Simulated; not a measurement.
Input and command of a calculation (plane waves; scalar-relativistic PAW potentials unless the input names others):

```yaml
crystal:
  lattice:
    - [3.7609051941, 0.0, -0.0299898848]
    - [0.0, 3.7965837853, 0.0]
    - [-1.8318109313, 0.0, 6.3993718053]
  atoms:
    - { symbol: Ta, position: [0.6459683406, 0.0, 0.7920113368] }
    - { symbol: Ta, position: [0.3540316594, 0.0, 0.2079886632] }
    - { symbol: O, position: [0.651502835, 0.5, 0.8034011202] }
    - { symbol: O, position: [0.348497165, 0.5, 0.1965988798] }
    - { symbol: O, position: [0.1844822735, 0.0, 0.8690162221] }
    - { symbol: O, position: [0.8155177265, 0.0, 0.1309837779] }
    - { symbol: O, position: [0.5, 0.0, 0.5] }
basis:
  ecutwfc: 500
  ecutrho_ratio: 2
kpoints:
  mp_grid: { grid: [6, 6, 4] }
hamiltonian:
  xc: r2scan
scf:
  occupations: { method: gaussian, width: 0.02 }
  max_iter: 80
output:
  forces: true
  eigenvalues: true
  stress: true
```

```bash
dft run input.yaml --threads 2 --pin off --max-ram 5120MiB --backend cpu --events-out ev --progress --plain --runs-dir out
```

Abridged log:
```
Pseudopotentials: kind: paw
Pseudopotential: Ta, paw, valence charge 13, recommended cutoff 500 eV (meta_gga)
Pseudopotential: O, paw, valence charge 6, recommended cutoff 500 eV (meta_gga)
Functional definition: r2SCAN
Crystal: 7 atoms, lattice volume = 91.165 Å³
Basis set: ecut = 500 eV, 2293 PW (Γ), exchange–correlation on 96×96×192 points (64 copies of the dense FFT grid, shifted against one another)
Bands: 35, of which v1, the nominal top of the filled ones, is band 28 counted from 1 (27 counted from 0)
Symmetry: 4 space group operations
Space group: P2/m (ITA 10), of the structure as read, at distance tolerance 4.5e-5 Å
k-points: 56 of 144
Initial density: superposition of atomic densities (neutral atoms: chi_scale 0, normalization atom), corrected by the library's trained network
Initial wavefunctions: pseudopotential atomic-orbital guess
Functional: x = r2scan, c = r2scan; τ floored in thin density (d = 2e-4 eV/Å³)
SCF iter   1: F=—  HF=-22739.754248 eV  |F-HF|=—  |Δ(HF+E_count)|=         —  Δρ=1.05e-2  dr2=1.09e-1  dr2_τ=5.39e-1  ethr=1.77e-3  ⟨swp⟩=6.1  Hψ=8299  notcnv=0
SCF iter   2: F=—  HF=-22739.849116 eV  |F-HF|=—  |Δ(HF+E_count)|=   9.49e-2  Δρ=5.33e-3  dr2=1.19e-2  dr2_τ=3.83e-3  ethr=1.95e-4  ⟨swp⟩=2.1  Hψ=3838  notcnv=0  defer=85
SCF iter   3: F=—  HF=-22739.849132 eV  |F-HF|=—  |Δ(HF+E_count)|=   1.61e-5  Δρ=2.17e-3  dr2=2.59e-3  dr2_τ=1.62e-4  ethr=2.12e-5  ⟨swp⟩=2.9  Hψ=3114  notcnv=0  defer=29
automatic band count: iteration 3 solves 34 bands in place of 35: the levels show a gap, and the empty bands left out lie too high to hold charge; the band table lists the bands solved (type scf.n_extra_bands for more)
SCF iter   4: F=—  HF=-22739.849550 eV  |F-HF|=—  |Δ(HF+E_count)|=   4.18e-4  Δρ=3.90e-4  dr2=1.06e-4  dr2_τ=2.30e-5  ethr=4.62e-6  ⟨swp⟩=2.1  Hψ=3091  notcnv=0  defer=29
SCF iter   5: F=—  HF=-22739.849565 eV  |F-HF|=—  |Δ(HF+E_count)|=   1.50e-5  Δρ=1.42e-4  dr2=2.17e-5  dr2_τ=1.72e-6  ethr=1.89e-7  ⟨swp⟩=2.0  Hψ=2938  notcnv=0  defer=29
SCF iter   6: F=—  HF=-22739.849569 eV  |F-HF|=—  |Δ(HF+E_count)|=   4.45e-6  Δρ=4.21e-5  dr2=2.34e-6  dr2_τ=1.05e-7  ethr=3.88e-8  ⟨swp⟩=2.0  Hψ=2588  notcnv=0  defer=29
SCF iter   7: F=—  HF=-22739.849571 eV  |F-HF|=—  |Δ(HF+E_count)|=   1.64e-6  Δρ=1.32e-5  dr2=2.14e-7  dr2_τ=1.10e-8  ethr=4.18e-9  ⟨swp⟩=2.1  Hψ=2756  notcnv=0  defer=29
SCF iter   8: F=—  HF=-22739.849571 eV  |F-HF|=—  |Δ(HF+E_count)|=   2.98e-7  Δρ=1.27e-5  dr2=1.19e-7  dr2_τ=1.67e-8  ethr=1.79e-10  ⟨swp⟩=7.1  Hψ=7506  notcnv=0
SCF iter   9: F=-22739.849571 eV  HF=-22739.849571 eV  |F-HF|=1.03e-8  |Δ(HF+E_count)|=   1.42e-8  Δρ=2.38e-6  dr2=5.55e-9  dr2_τ=2.83e-10  ethr=1.79e-10  ⟨swp⟩=5.0  Hψ=6660  notcnv=0
SCF 1 converged in 9 iterations: F = -22739.849571 eV  dr2 = 5.55e-9
SCF converged after 9 iterations
Free energy (F): -22739.849571 eV
Harris-Foulkes:  -22739.849571 eV  (|F-HF|=1.03e-8)
Internal energy: -22739.849571 eV  (E = F + TS)
E sigma→0 (E₀):  -22739.849571 eV
Fermi energy:    8.907854 eV
--- Forces (eV/Å), atoms counted from 1 ---
  atom   1  Ta    -0.00010234     0.00000000     0.00389258
  atom   2  Ta     0.00010234     0.00000000    -0.00389258
  atom   3  O      0.00001450     0.00000000    -0.00225208
  atom   4  O     -0.00001450     0.00000000     0.00225208
  atom   5  O     -0.00360839     0.00000000     0.00061634
  atom   6  O      0.00360839     0.00000000    -0.00061634
  atom   7  O      0.00000000     0.00000000     0.00000000
--- Stress (GPa, compression-positive) ---
       15.212767       0.000000       0.011677
        0.000000      15.175278       0.000000
        0.011691       0.000000      15.199457
  P = ⅓ Tr σ = 15.1958 GPa (151.958 kbar)
```

Task: What should be changed?

Result: The fault is a density cutoff too low for products of the waves, which reach up to 4 times the waves' cutoff (basis.ecutrho_ratio: not typed → 2, the first being the value of the sound run). Setting it back cures it. The log, from which this was withheld above, says: «Warning: basis.ecutrho_ratio = 2 (ecutrho = 1000 eV) is below the records' recommended 2000 eV» «settings of this run that can trade accuracy for cost: basis.ecutrho_ratio < 4. Do not mix this run's numbers with those of runs without the same settings; the input reference describes each key» The run converged all the same, with an energy at zero smearing 0.40 meV/atom below the reference's, pressure 15.20 GPa, largest force 0.004 eV/Å, gap on the mesh 2.81 eV, so convergence alone doesn't show that an input is right. A reference run on usual settings, whose relaxation ended at this geometry, converged, and the end of its own relaxation has pressure 15.00 GPa, largest force 0.004 eV/Å, gap on the mesh 2.81 eV (its cell was held, or driven to that pressure on purpose).

It took 15 s on 2 threads of Arm Neoverse V2 (shared host), peak memory 0.56 GiB.